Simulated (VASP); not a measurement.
CaF2:

```
Ca F
1.0
     3.74957    0.00000    0.00000
     0.00000    3.74957    0.00000
     0.00000    0.00000    3.02289
Ca F
1 2
Direct
  0.00000 0.00000 0.50000
  0.50000 0.00000 0.00000
  0.00000 0.50000 0.00000
```

The cell comes from a database or a generator and needn't be the stable form of this composition.

| Quantity | Value |
| --- | --- |
| Program | VASP 6.6.1 |
| Task | relaxation of cell and atoms |
| Functional | vdW-DF-cx |
| Potentials or basis | VASP PAW PBE potentials, release 64 (Ca_sv, F) |
| Cutoff | 600 eV |
| k mesh | 7 × 7 × 9 |
| Occupations | fermi-dirac, width 0.05 eV |
| Spin | no spin polarisation |

At the start: pressure -2.7 GPa; volume 14.17 Å³/atom.

How do energy, volume and symmetry change on relaxing?

Over 7 steps the energy falls by 4.4 meV/atom and the volume is 13.66 Å³/atom (-3.6 %); space group P4/mmm (No. 123, to 0.05 Å).

The path:
```csv
step,energy change (eV),largest force (eV/Å),pressure (GPa),volume (Å³)
1,0.0000,0.0000,-2.70,42.50
2,-0.0132,0.0000,-0.13,41.05
3,-0.0132,0.0000,-0.01,40.99
4,-0.0132,0.0000,0.04,40.96
5,-0.0132,0.0000,0.06,40.95
6,-0.0133,0.0000,0.05,40.95
7,-0.0133,0.0000,0.00,40.98
```

Final structure:
```cif
data_structure
_symmetry_space_group_name_H-M 'P 1'
_symmetry_Int_Tables_number 1
_cell_length_a 3.7044
_cell_length_b 3.7044
_cell_length_c 2.9862
_cell_angle_alpha 90.000
_cell_angle_beta 90.000
_cell_angle_gamma 90.000
_cell_volume 40.98
loop_
_atom_site_label
_atom_site_type_symbol
_atom_site_fract_x
_atom_site_fract_y
_atom_site_fract_z
_atom_site_occupancy
Ca1 Ca 0.00000 0.00000 0.50000 1
F1 F 0.50000 0.00000 0.00000 1
F2 F 0.00000 0.50000 0.00000 1
```

Caveat: the PAW data sets were made with another functional, which shifts forces and pressure a little.

The vdW-DF-cx cell relaxation behind this (3 atoms in its input) took 3.2 min of wall time on one MPI rank of Intel Xeon 6975P-C (Granite Rapids). Command: `mpirun -np 1 vasp_std > vasp.out`. The host was shared with other jobs.
